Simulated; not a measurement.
Property card for InCu₂

Method: DFT PBEsol, scalar-relativistic, plane waves, PAW.

Plane waves to 420 eV, a k mesh through Γ of 12×12×8 on the computed 6-atom cell and Gaussian smearing (0.10 eV); no spin polarisation.

The structure is relaxed at this level of theory with its symmetry kept. Whether it is the stable form of this composition wasn't checked.

It takes space group P6_3/mmc (No. 194, hexagonal). Conventional cell: a = 4.393 Å, b = 4.393 Å, c = 5.257 Å, α = 90.00°, β = 90.00°, γ = 120.00°. In (site symmetry -6m2) is surrounded by 11 Cu at 2.54 to 2.86 Å. Around Cu (site symmetry -6m2) lie 5 In at 2.54 to 2.63 Å and 6 Cu at 2.86 Å. Cu (site symmetry -3m) is surrounded by 8 Cu at 2.63 to 2.86 Å and 6 In at 2.86 Å.

* Volume per atom: 14.65 Å³
* Formation energy from the elements' standard states (uncorrected): +0.073 eV/atom
* Kohn–Sham band gap: none (metal)
* Density of states at the Fermi level: 1.12 states/eV per cell
* Löwdin character within 0.5 eV of the Fermi level: In 5p 47 %, Cu 3d 20 %, In 5s 14 %, Cu 4s 10 %, unprojected 9 %
* Bulk modulus: 119 GPa
* Its pressure derivative: 5.2
* Bader charges (e): In (2 in the cell) 0.31, Cu (2 in the cell) -0.23, Cu (2 in the cell) -0.07

Timing: 8 of the runs behind this took 1.9 s to 2.9 min of wall time each (median 74 s), on 1 to 4 threads of Arm Neoverse V2 (where recorded). Among them: PBEsol fixed-volume relaxation (4 runs), 68 to 77 s each on one thread; PBEsol single point, 2.9 min on one thread. Each time covers all that its run computed. Some hosts were shared with other jobs. The program was a development build.
